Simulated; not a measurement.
# NaCl: one input, then a changed one

The structure is an experimental refinement, used without relaxation. It was measured hot, at 423 K.

First run: DFT, PBEsol, PAW with the program's default frozen-core files, scalar-relativistic.

Command: `dft run input.yaml --threads 1 --pin off --max-ram 2048MiB --backend cpu --events-out ev --progress --plain --runs-dir out` The run took 2.8 s on 1 thread of Intel(R) Xeon(R) Platinum 8259CL CPU @ 2.50GHz (Skylake/Cascade Lake), on a shared host, peak memory 0.36 GiB.

```yaml
crystal:
  lattice:
    - [0.0, 2.83175, 2.83175]
    - [2.83175, 0.0, 2.83175]
    - [2.83175, 2.83175, 0.0]
  atoms:
    - { symbol: Na, position: [0.0, 0.0, 0.0] }
    - { symbol: Cl, position: [0.5, 0.5, 0.5] }
kpoints:
  mp_grid: { grid: [7, 7, 7] }
  band_path:
    path:
      - [0.0, 0.0, 0.0]
      - [0.5, 0.0, 0.5]
      - [0.625, 0.25, 0.625]
      - [0.375, 0.375, 0.75]
      - [0.0, 0.0, 0.0]
      - [0.5, 0.5, 0.5]
      - [0.5, 0.25, 0.75]
      - [0.5, 0.0, 0.5]
    npoints: 5
scf:
  occupations: { method: fermi_dirac, width: 0.03 }
hamiltonian:
  xc: pbesol
  pseudopotentials: { kind: paw }
output:
  forces: true
  stress: true
  eigenvalues: true
  efg: { contact_densities: true }
```

Result: converged; pressure -0.78 GPa; gap on the k mesh 4.89 eV (the mesh can miss the band edges); 7 SCF iterations.

The input is then changed:

```diff
@@ -24,5 +24,5 @@
 hamiltonian:
   xc: pbesol
-  pseudopotentials: { kind: paw }
+  pseudopotentials: { kind: paw_fr }
 output:
   forces: true
@@ -30,3 +30,6 @@
   eigenvalues: true
   efg: { contact_densities: true }
+magnetization:
+  noncollinear: true
+  spin_orbit: true
```

**Question.** What does the second run give?

**Answer.** It converged; pressure -0.78 GPa; gap on the k mesh 4.85 eV (the mesh can miss the band edges); 7 SCF iterations.

The results part of its log:

```
SCF 1 converged in 7 iterations: F = -2540.313460 eV  dr2 = 2.83e-8
  greatest PAW one-centre occupation: 0.999 electrons in one spin orbital (limit 2), on the Na atom at site 0 (counted from 0), in its partial waves of l = 0
NSCF: frozen V_eff on 36 k-points
SCF converged after 7 iterations
Magnetization: |M| = 0.0000 μB,  M = (+0.0000, +0.0000, +0.0000) μB
Absolute magnetization: 0.0000 μB (∫|m|)
  site 0: m = (+0.0000, +0.0000, +0.0000) μB, |m| = 0.0000 μB  (R = 1.17 Å)
  site 1: m = (+0.0000, +0.0000, +0.0000) μB, |m| = 0.0000 μB  (R = 1.17 Å)
Free energy (F): -2540.313460 eV
Harris-Foulkes:  -2540.313460 eV  (|F-HF|=1.68e-8)
Internal energy: -2540.313460 eV  (E = F + TS)
E sigma→0 (E₀):  -2540.313460 eV
Fermi energy:    3.441049 eV
--- Per-component energies (eV) ---
  E_band       = -235.556109
  E_kinetic    = 282.299449
  E_local      = -1535.473358  (includes V_loc(G=0)·N_el)
  E_nonlocal   = 144.757143
  E_hartree    = 540.435634
  E_xc         = -144.848439
  E_vxc        = -171.649437  (∫ρ·V_xc dr)
  E_paw        = -895.348095  (= ΣΔE_a)
  E_vpaw       = -36.366554  (= ΣTr[D̂ρ^β])
  E_aug_tail   = 0.000080  (compensation charges beyond the density's cutoff)
  E_ewald      = -932.269194
  E_core_change = 0.133320  (= ΣΔE_core)
  E_smearing   = -0.000000  (= −TS)
  E_closure    = -0.000000  (closes the sum)
  Σ components = -2540.313460   (vs F -2540.313460, Δ=0.00e0)
--- Forces (eV/Å), atoms counted from 1 ---
  atom   1  Na     0.00000000    -0.00000000     0.00000000
  atom   2  Cl     0.00000000    -0.00000000    -0.00000000
  max |Σ_I F_I| component: 4.42e-29 eV/Å
--- Stress (GPa, compression-positive) ---
       -0.783025      -0.000000       0.000000
       -0.000000      -0.783025      -0.000000
        0.000000      -0.000000      -0.783025
  P = ⅓ Tr σ = -0.7830 GPa (-7.830 kbar)
--- PAW observables at the nuclei: V_zz in 10²¹ V/m², potentials from the cell's mean, atoms counted from 1 ---
  atom   1  Na V_zz =    +0.000000   η = 0.0000   by run symmetry: forbidden
            electrostatic potential = -974.855478 V   contact ρ = 5876.066644 e/Å³
  atom   2  Cl V_zz =    +0.000000   η = 0.0000   by run symmetry: forbidden
            electrostatic potential = -1772.363420 V   contact ρ = 24018.092133 e/Å³
--- Band table (eV; the first three rows and the last of 20) ---
  k-point 0: bands = ["-47.6491", "-47.6491", "-19.8454", "-19.8454", "-19.6673", "-19.6673", "-19.6673", "-19.6673", "-11.6584", "-11.6584", "0.8684", "0.8684", "0.9967", "0.9967", "0.9967", "0.9967", "5.8448", "5.8448", "11.8405", "11.8405", "11.8405", "11.8405", "11.8416", "11.8416"]
  k-point 1: bands = ["-47.6489", "-47.6489", "-19.8475", "-19.8475", "-19.6711", "-19.6711", "-19.6677", "-19.6677", "-11.5992", "-11.5992", "0.4758", "0.4758", "0.8680", "0.8680", "0.9444", "0.9444", "6.4743", "6.4743", "11.1878", "11.1878", "12.0694", "12.0694", "12.0698", "12.0698"]
  k-point 2: bands = ["-47.6486", "-47.6486", "-19.8523", "-19.8523", "-19.6794", "-19.6794", "-19.6687", "-19.6687", "-11.4615", "-11.4615", "-0.3509", "-0.3509", "0.7509", "0.7509", "0.8315", "0.8315", "7.5491", "7.5491", "10.7166", "10.7166", "12.0392", "12.0392", "12.0435", "12.0435"]
  k-point 19: bands = ["-47.6481", "-47.6481", "-19.8576", "-19.8576", "-19.6825", "-19.6825", "-19.6773", "-19.6773", "-11.2698", "-11.2698", "-0.3301", "-0.3301", "-0.2351", "-0.2351", "0.3425", "0.3425", "9.5453", "9.5453", "10.0152", "10.0152", "10.7540", "10.7540", "12.4575", "12.4575"]
```
